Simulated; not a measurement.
## One run on MnAu (Pm-3m): anisotropy by the force theorem

These are results of an electronic-structure code, DFT, PBE, all-electron PAW with datasets made for the crystal, scalar-relativistic, not measurements.

Command: `dft run input.yaml --threads 2 --pin off --max-ram 4096MiB --backend cpu --events-out ev --progress --plain --runs-dir out`

```yaml
crystal:
  lattice:
    - [3.20775807, 0.0, 0.0]
    - [0.0, 3.20775807, 0.0]
    - [0.0, 0.0, 3.20775807]
  atoms:
    - { symbol: Mn, position: [0.5, 0.5, 0.5], spin: 3.9 }
    - { symbol: Au, position: [0.0, 0.0, 0.0] }
magnetization:
  spin_polarized: true
kpoints:
  mp_grid: { grid: [8, 8, 8] }
scf:
  occupations: { method: fermi_dirac, width: 0.025 }
  lower_state_search: "off"
hamiltonian:
  xc: pbe
  pseudopotentials: { kind: all_electron, datasets: crystal }
output:
  eigenvalues: false
  eigenstates:
    nscf_kmesh: { grid: [12, 12, 12] }
    top_band: c26
    magnetocrystalline_anisotropy:
      directions:
        - [0.0, 0.0, 1.0]
        - [0.57735027, 0.57735027, 0.57735027]
        - [0.70710678, 0.70710678, 0.0]
```

Log:

```
settings of this run that can trade accuracy for cost: output.eigenvalues: false. Do not mix this run's numbers with those of runs without the same settings; the input reference describes each key
hamiltonian.pseudopotentials.datasets: crystal makes datasets for this crystal and solves the spheres of its atoms anew in each pass: cutoff 290.0 eV, the density's 1160.0 eV; for an error of 0.50 meV an atom under PBE, 1.0 meV for the cell; an energy difference from a run of another recipe may be off by several times the error for the cell, under r2SCAN by more, where some 0.1 meV an atom stays a …
Engine: dft
Pseudopotentials: kind: all_electron
Pseudopotential: Mn, paw, valence charge 15, recommended cutoff 290 eV (normal), crystal/all_electron/pbe/scalar/gaussian/Mn, Koelling and Harmon's equation, gaussian nucleus
Pseudopotential: Au, paw, valence charge 19, recommended cutoff 290 eV (normal), crystal/all_electron/pbe/scalar/gaussian/Au, Koelling and Harmon's equation, gaussian nucleus
Functional definition: PBE
  parameter kappa = 0.804
  parameter beta = 0.06672455060314922
  exchange = pbe_x(kappa = kappa, mu = beta*pi^2/3)
  correlation = pbe_c(beta = beta)
Crystal: 2 atoms, lattice volume = 33.007 Å³
Basis set: ecut = 290 eV, 365 PW (Γ), exchange–correlation on 36×36×36 points (8 copies of the dense FFT grid, shifted against one another)
Bands: 23, of which v1, the nominal top of the filled ones, is band 17 counted from 1 (16 counted from 0)
Symmetry: 48 space group operations
Space group: Pm-3m (ITA 221), of the structure as read, at distance tolerance 3.2e-5 Å
Magnetic group: BNS 221.92 (UNI 1594), of the structure as read, at distance tolerance 3.2e-5 Å
k-points: 35 of 512
Non-local potential: Mn, projectors of the file, l = 0: 3, l = 1: 2, l = 2: 2
Non-local potential: Au, projectors of the file, l = 0: 3, l = 1: 2, l = 2: 2
PAW form: soft (Blöchl's): semilocal exchange-correlation on the pseudo side does not see the compensation charge
PAW one-centre angular grid: Mn, 590 points (default); XC on its mesh's 1939 points in the sphere
PAW one-centre angular grid: Au, 590 points (default); XC on its mesh's 1815 points in the sphere
Initial density: superposition of atomic densities (chi_scale 0.1, normalization cell, long waves kept (reshape's long-wave potential 0.00 eV rms))
Starting moments: Σ|m| = 3.9 μB on 1 of 2 sites
Initial wavefunctions: pseudopotential atomic-orbital guess
Functional: x = pbe(κ = 0.804, μ = 0.2195149727645171), c = pbe(β = 0.06672455060314922)
iter 1 solved again at ethr=1.00e-1 eV; its pass at ethr=1.00e-1 eV (dr2=7.77e1 eV) is discarded
SCF iter   1: F=—  HF=-548758.982933 eV  |F-HF|=—  |Δ(HF+E_count)|=         —  Δρ=2.56e-1 (↑1.34e-1 ↓2.56e-1)  dr2=7.79e1  dr2_m=1.70e0  M=3.067 μB ∫|m|=3.075 μB  β_m=0.30  ethr=1.00e-1  ⟨swp⟩=2.0  Hψ=7664  notcnv=0
preconditioner: auto → none  [metal: Δε(μ)=0.013 eV  Ē_g=8.043 eV  σ=0.025 eV  W_gap=0.13  n_scr=6 (ndim 8)  ℏωp=27.4 eV  f_vac=0.000  D(μ)=4.24/eV (n_scr^D=80)  sad-step TF]
SCF iter   2: F=—  HF=-548754.123270 eV  |F-HF|=—  |Δ(HF+E_count)|=    4.86e0  Δρ=6.49e-2 (↑6.25e-2 ↓6.49e-2)  dr2=4.97e0  dr2_m=4.11e-2  M=3.730 μB ∫|m|=3.777 μB  β_m=1.00  ethr=1.00e-1  ⟨swp⟩=3.0  Hψ=3372  notcnv=0  defer=2
iter 3 solved again at ethr=9.24e-4 eV; its pass at ethr=1.46e-2 eV (dr2=3.14e-1 eV) is discarded
SCF iter   3: F=—  HF=-548752.274119 eV  |F-HF|=—  |Δ(HF+E_count)|=    1.85e0  Δρ=2.45e-2 (↑2.45e-2 ↓1.81e-2)  dr2=3.14e-1  dr2_m=9.84e-2  M=3.841 μB ∫|m|=3.972 μB  β_m=1.00  ethr=9.24e-4  ⟨swp⟩=2.2  Hψ=7169  notcnv=0  defer=7
SCF iter   4: F=—  HF=-548752.247392 eV  |F-HF|=—  |Δ(HF+E_count)|=   2.67e-2  Δρ=1.57e-2 (↑7.05e-3 ↓1.57e-2)  dr2=9.76e-2  dr2_m=1.48e-2  M=3.921 μB ∫|m|=4.092 μB  β_m=1.00  ethr=9.24e-4  ⟨swp⟩=3.1  Hψ=3656  notcnv=0  defer=3
SCF iter   5: F=—  HF=-548752.826011 eV  |F-HF|=—  |Δ(HF+E_count)|=   5.79e-1  Δρ=1.79e-2 (↑1.34e-2 ↓1.79e-2)  dr2=4.60e-1  dr2_m=1.90e-3  M=3.961 μB ∫|m|=4.149 μB  β_m=0.30  ethr=2.87e-4  ⟨swp⟩=3.2  Hψ=4178  notcnv=0  defer=2
Mixer restart at iter 5: flushing history
spin-set hold released at iteration 5 (site moments contracting): the magnetisation degrees of freedom join the quasi-Newton model from the next iteration; the mixer history was flushed
SCF iter   6: F=—  HF=-548752.930923 eV  |F-HF|=—  |Δ(HF+E_count)|=   1.05e-1  Δρ=8.39e-3 (↑8.39e-3 ↓3.29e-3)  dr2=6.25e-2  dr2_m=3.00e-3  M=3.964 μB ∫|m|=4.142 μB  β_m=0.33  ethr=2.87e-4  ⟨swp⟩=3.4  Hψ=4272  notcnv=0  defer=1
SCF iter   7: F=—  HF=-548752.988406 eV  |F-HF|=—  |Δ(HF+E_count)|=   5.75e-2  Δρ=1.25e-2 (↑8.48e-3 ↓1.25e-2)  dr2=1.97e-1  dr2_m=1.51e-3  M=3.987 μB ∫|m|=4.173 μB  β_m=0.20  ethr=1.84e-4  ⟨swp⟩=3.3  Hψ=4387  notcnv=0
SCF iter   8: F=—  HF=-548753.003255 eV  |F-HF|=—  |Δ(HF+E_count)|=   1.48e-2  Δρ=4.06e-3 (↑1.94e-3 ↓4.06e-3)  dr2=3.02e-3  dr2_m=2.32e-3  M=4.008 μB ∫|m|=4.191 μB  β_m=0.38  ethr=1.84e-4  ⟨swp⟩=3.0  Hψ=4321  notcnv=0  defer=1
SCF iter   9: F=—  HF=-548753.020273 eV  |F-HF|=—  |Δ(HF+E_count)|=   1.70e-2  Δρ=2.19e-3 (↑2.19e-3 ↓1.49e-3)  dr2=4.66e-4  dr2_m=1.00e-3  M=4.040 μB ∫|m|=4.219 μB  β_m=0.62  ethr=8.89e-6  ⟨swp⟩=3.0  Hψ=3841  notcnv=0  defer=1
SCF iter  10: F=—  HF=-548753.020444 eV  |F-HF|=—  |Δ(HF+E_count)|=   1.71e-4  Δρ=6.43e-4 (↑3.80e-4 ↓6.43e-4)  dr2=4.32e-5  dr2_m=7.81e-5  M=4.050 μB ∫|m|=4.227 μB  β_m=0.76  ethr=1.37e-6  ⟨swp⟩=3.0  Hψ=3728  notcnv=0  defer=1
SCF iter  11: F=—  HF=-548753.020481 eV  |F-HF|=—  |Δ(HF+E_count)|=   3.70e-5  Δρ=1.77e-4 (↑1.77e-4 ↓7.07e-5)  dr2=1.93e-5  dr2_m=1.11e-6  M=4.055 μB ∫|m|=4.231 μB  β_m=0.87  ethr=1.27e-7  ⟨swp⟩=2.7  Hψ=3118  notcnv=0
SCF iter  12: F=—  HF=-548753.020480 eV  |F-HF|=—  |Δ(HF+E_count)|=   1.28e-6  Δρ=1.09e-5 (↑1.09e-5 ↓9.97e-6)  dr2=6.89e-8  dr2_m=1.41e-8  M=4.055 μB ∫|m|=4.232 μB  β_m=0.87  ethr=5.68e-8  ⟨swp⟩=3.0  Hψ=3066  notcnv=0
SCF iter  13: F=-548753.020480 eV  HF=-548753.020480 eV  |F-HF|=4.31e-8  |Δ(HF+E_count)|=   1.15e-8  Δρ=5.82e-6 (↑5.82e-6 ↓3.49e-6)  dr2=3.14e-8  dr2_m=1.46e-9  M=4.055 μB ∫|m|=4.232 μB  ethr=2.03e-10  ⟨swp⟩=3.3  Hψ=3769  notcnv=0
SCF 1 converged in 13 iterations: F = -548753.020480 eV  dr2 = 3.14e-8
  greatest PAW one-centre occupation: 1.020 electrons in one spin orbital (limit 2), on the Mn atom at site 0 (counted from 0), in its partial waves of l = 1
NSCF: frozen V_eff on 84 k-points
Magnetocrystalline anisotropy: 0 of 84 k-points coupled
Magnetocrystalline anisotropy: 64 of 84 k-points coupled
Magnetocrystalline anisotropy: 84 of 84 k-points coupled
SCF converged after 13 iterations
Magnetization: 4.0555 μB (19.0277 up, 14.9723 down)
Absolute magnetization: 4.2319 μB (∫|ρ↑−ρ↓|)
Spin contamination: 0.0283 ħ² per cell (⟨S²⟩ above its minimum at these occupations)
Per-site moments (μB) at R_I (Å): [(3.8973312143905043, 1.1459249908484985), (0.08166760168649446, 1.1459249908484985)]
Free energy (F): -548753.020480 eV
Harris-Foulkes:  -548753.020480 eV  (|F-HF|=4.31e-8)
Internal energy: -548753.017064 eV  (E = F + TS)
E sigma→0 (E₀):  -548753.018772 eV
Entropy (-TS):   -0.003415 eV (-1.708 meV/atom)
Past the cutoff: waves up to 1.5 times it would add -0.000290 eV an atom, which no energy here includes
By the cutoff:   a pressure is off by up to 0.021 GPa (6 times that energy over an atom's volume, and 0.004 GPa: a bound that held against runs at twice the plane waves)
Past the cutoffs: a stress includes -0.0007 GPa for waves and charges beyond them
In the spheres:  the bands' charges fall short by 1.6e-6 e at most (sound up to 1e-3)
Fermi energy:    19.930322 eV
--- Per-component energies (eV) ---
  E_band       = -397.315607
  E_kinetic    = 300.449256
  E_local      = -2554.924223  (includes V_loc(G=0)·N_el)
  E_nonlocal   = -241.969865
  E_hartree    = 1344.668474
  E_xc         = -104.707633
  E_vxc        = -136.026916  (∫ρ·V_xc dr)
  E_paw        = -552360.604295  (= ΣΔE_a)
  E_vpaw       = -10076.062799  (= ΣTr[D̂ρ^β])
  E_ewald      = -4757.807373
  E_smearing   = -0.003415  (= −TS)
  E_closure    = 9621.878595  (closes the sum)
  Σ components = -548753.020480   (vs F -548753.020480, Δ=0.00e0)
  The terms above E_closure are by the made datasets' own strengths, without shells solved beside the bands.
--- Band table (eV; the first three rows and the last of 70) ---
  k-point 0 ↑: bands = ["-86.0913", "-61.4841", "-37.5004", "-37.5004", "-37.5004", "-30.2165", "-30.2165", "-30.2165", "10.6608", "13.6352", "13.6352", "15.5745", "15.5745", "15.5745", "17.5195", "17.5195", "18.4249", "18.4249", "18.4249", "26.0961", "26.0961"]
  k-point 1 ↑: bands = ["-86.0912", "-61.4839", "-37.5048", "-37.5000", "-37.5000", "-30.2203", "-30.2164", "-30.2164", "10.9307", "13.7300", "13.7809", "15.5373", "15.5373", "15.6406", "17.4037", "17.5643", "18.2090", "18.2090", "18.3435", "24.5123", "26.6607"]
  k-point 2 ↑: bands = ["-86.0909", "-61.4834", "-37.5156", "-37.4989", "-37.4989", "-30.2293", "-30.2162", "-30.2162", "11.6835", "13.9886", "14.1645", "15.4476", "15.4476", "15.8187", "17.0932", "17.6695", "17.7599", "17.7599", "18.1284", "21.9005", "28.1392"]
  k-point 34 ↓: bands = ["-86.0040", "-57.2665", "-37.4272", "-37.4272", "-37.4272", "-26.1079", "-26.1079", "-26.1079", "14.2375", "14.2375", "14.2375", "16.9654", "16.9654", "18.6639", "18.6639", "18.6639", "22.1487", "22.1487", "23.0442", "26.7520", "26.7520"]
settings of this run that can trade accuracy for cost: output.eigenvalues: false. Do not mix this run's numbers with those of runs without the same settings; the input reference describes each key
```

magnetocrystalline_anisotropy.tsv:

```
# direction_x	direction_y	direction_z	energy_mev	energy_tetrahedra_mev	beyond_first_order_mev	atom_0_mev	atom_1_mev	spread_mev	spread_tetrahedra_mev	orbital_0_along_direction_mub	orbital_1_along_direction_mub
# format = dft-magnetocrystalline-anisotropy/3
# nscf_kmesh_grid = 12 12 12
# nscf_kmesh_shift = 0 0 0
# n_bands = 43
# occupation_method = fermi_dirac
# smearing_width_ev = 0.025
# xc_rung = gga
# a1_ang = 3.2078 0 0
# a2_ang = 0 3.2078 0
# a3_ang = 0 0 3.2078
# atom = 0 Mn 0.5 0.5 0.5
# atom = 1 Au 0 0 0
# kernel_functional = own
# kernel_scale = 1.0002
# goldstone_residual = 0.01291
# bands_end_over_fermi_ev = 36.076
# easy_direction_run = 1
# easy_direction_tetrahedra = 1
0	0	1	0	0	0.00053591	0	0	0	0	-0.017963	0.035732
0.57735	0.57735	0.57735	-0.10309	-0.1899	0.0010359	0.016763	-0.20748	0.47661	0.70706	-0.018186	0.035564
0.70711	0.70711	0	-0.076463	-0.15187	0.00090333	0.012736	-0.13873	0.65939	1.0116	-0.018306	0.035663
```

Site moments (μB): Mn1 3.90, Au2 0.08. Cell moment 4.06 μB.

The spread over coarser sub-meshes exceeds the differences between directions, so this mesh may not resolve the easy direction.

The magnetic group in the log treats spin as a scalar label, without spin–orbit coupling.

The runs typed with the search for lower states off end where their start leads. The program couldn't verify every level among the many empty bands that the force theorem sums over. The magnetic state is the one that this cell and start allow. It needn't be the compound's measured order, which may need a larger cell or be absent.

It took 39 s on 2 threads of Arm Neoverse V1, on a shared host, peak memory 0.76 GiB.
